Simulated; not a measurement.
# WN$_{2}$: computed properties

All numbers below come from DFT PBE, scalar-relativistic, plane waves, PAW.

Cutoff 420 eV; k points 12×12×4 on the computed 6-atom cell (Γ-centred); Gaussian smearing, width 0.02 eV; no spin polarisation.

The structure is relaxed at this level of theory with its symmetry kept. Whether it is the stable form of this composition wasn't checked.

```cif
data_structure
_symmetry_space_group_name_H-M 'P6_3/mmc'
_symmetry_Int_Tables_number 194
_cell_length_a 2.9310
_cell_length_b 2.9310
_cell_length_c 7.7861
_cell_angle_alpha 90.000
_cell_angle_beta 90.000
_cell_angle_gamma 120.000
_cell_volume 57.93
loop_
_atom_site_label
_atom_site_type_symbol
_atom_site_symmetry_multiplicity
_atom_site_Wyckoff_symbol
_atom_site_fract_x
_atom_site_fract_y
_atom_site_fract_z
_atom_site_occupancy
W1 W 2 d 0.33333 0.66667 0.75000 1
N1 N 4 e 0.00000 0.00000 0.90965 1
```

Formation energy from the elements' standard states (uncorrected)?

-0.254 eV/atom.

Kohn–Sham band gap?

1.24 eV.

Löwdin character of the top 1 eV of the valence band?

W 5d 55 %, N 2p 42 %.

Löwdin character of the lowest 1 eV of the conduction band?

W 5d 63 %, N 2p 25 %, N 2s 8 %.

Bader charges (e)?

W (2 in the cell) 1.81, N (4 in the cell) -0.90.

Spin-orbit coupling is left out, which matters for the bands of heavy elements.

Cost: 3 timed runs behind this took 3.5 s to 2.3 min of wall time each, on one thread of Intel Xeon Platinum 8259CL (Skylake/Cascade Lake), where recorded. For example: PBE single point, 2.3 min. Launch command of the longest: `dft run input.yaml --threads 1 --pin off --max-ram 2560MiB --backend cpu --events-out ev --progress --plain --runs-dir out`. Some hosts were shared, and the program was a development build.
